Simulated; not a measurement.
**YSb: under pressure**

The task here is to estimate one member of a computed series from the others.

The COD entry's cell or inner coordinates are ideal or old and differ from later refinements, so a difference from it is no clean test against experiment.

Method: DFT PBEsol, scalar-relativistic, plane waves, PAW.

1 further run of the same task is left out (set aside as unsound or not needed).

## Starting point

It takes space group Fm-3m (No. 225, cubic). The conventional cell has a = 6.117 Å, b = 6.117 Å, c = 6.117 Å, α = 90.00°, β = 90.00°, γ = 90.00°. Around Y (site symmetry m-3m) lie 6 Sb at 3.06 Å. Around Sb (site symmetry m-3m) lie 6 Y at 3.06 Å.

Structure file:

```cif
data_structure
_symmetry_space_group_name_H-M 'P 1'
_symmetry_Int_Tables_number 1
_cell_length_a 4.3254
_cell_length_b 4.3254
_cell_length_c 4.3254
_cell_angle_alpha 60.000
_cell_angle_beta 60.000
_cell_angle_gamma 60.000
_cell_volume 57.22
loop_
_atom_site_label
_atom_site_type_symbol
_atom_site_fract_x
_atom_site_fract_y
_atom_site_fract_z
_atom_site_occupancy
Y1 Y 0.50000 0.50000 0.50000 1
Sb1 Sb 0.00000 0.00000 0.00000 1
```

It is the result of an earlier relaxation at this level (volume 28.61 Å³/atom; gap on the mesh: none (metal)).

Set-up of the first run:

The input, input.yaml:

```yaml
crystal:
  lattice:
    - [0.0, 3.0874837837, 3.0874837837]
    - [3.0874837837, 0.0, 3.0874837837]
    - [3.0874837837, 3.0874837837, 0.0]
  atoms:
    - { symbol: "Y", position: [0.5, 0.5, 0.5] }
    - { symbol: Sb, position: [0.0, 0.0, 0.0] }
basis:
  ecutwfc: 420
kpoints:
  mp_grid: { grid: [12, 12, 12] }
hamiltonian:
  xc: pbesol
scf:
  occupations: { method: gaussian, width: 0.1 }
output:
  forces: true
  stress: true
  eigenvalues: true
relax:
  adjacent_minimum: "off"
  f_tol: 0.008
  max_steps: 50
  cell: { stress_tol: 0.08, p_target: -3.0 }
```

Run with:

```
$ dft run input.yaml --threads 1 --pin off --max-ram 2560MiB --backend cpu --events-out ev --progress --plain --runs-dir out
```

Among the steps run: -3 GPa; Target pressure 3 GPa; Target pressure 8 GPa; Relaxing at 15 GPa; Target pressure 30 GPa; Target pressure 60 GPa.

One of the session's tables, all rows but one given; the rest of the session is left out.

It belongs to the step «Volume, cell and gap against pressure». Lengths are those of the vectors of the cell that was run:

```
P (GPa)  V (Å³/atom)  a (Å)  b (Å)  c (Å)  ΔH (eV/atom)
     -3        30.11  4.400  4.400  4.400        -0.549
      0        28.61  4.325  4.325  4.325         0.000
      3        27.44  4.266  4.266  4.266         0.524
      8            ?      ?      ?      ?             ?
     15        24.26  4.094  4.094  4.094         2.449
     30        21.87  3.955  3.955  3.955         4.600
     60        19.01  3.774  3.774  3.774         8.402
```

Estimate the missing values for P (GPa) = 8.

Worked estimate for «V (Å³/atom)». A straight line through the neighbours (3, 27.44) and (15, 24.26) gives 27.44 + (24.26 − 27.44) × (8 − 3) / (15 − 3) = 26.12; a parabola fitted to 4 rows on both sides gives 26.00.

The run gave: V (Å³/atom): 25.89; a (Å): 4.184; b (Å): 4.184; c (Å): 4.184; ΔH (eV/atom): 1.355. In «V (Å³/atom)» the line misses by +0.23 and the parabola by +0.11.

ΔH is E + PV over the energy at zero pressure; a, b and c are the vectors of the computed cell. 

To keep in mind: Other structures may take over in this range; these runs cannot find them.

Cost: 7 timed runs behind this (inputs of 2 atoms) took 11 to 23 s of wall time each (median 13 s), on one thread of Arm Neoverse V2. Among them: PBEsol cell relaxation, 16 s. The hosts were shared, so the times are rough. The program was a development build.
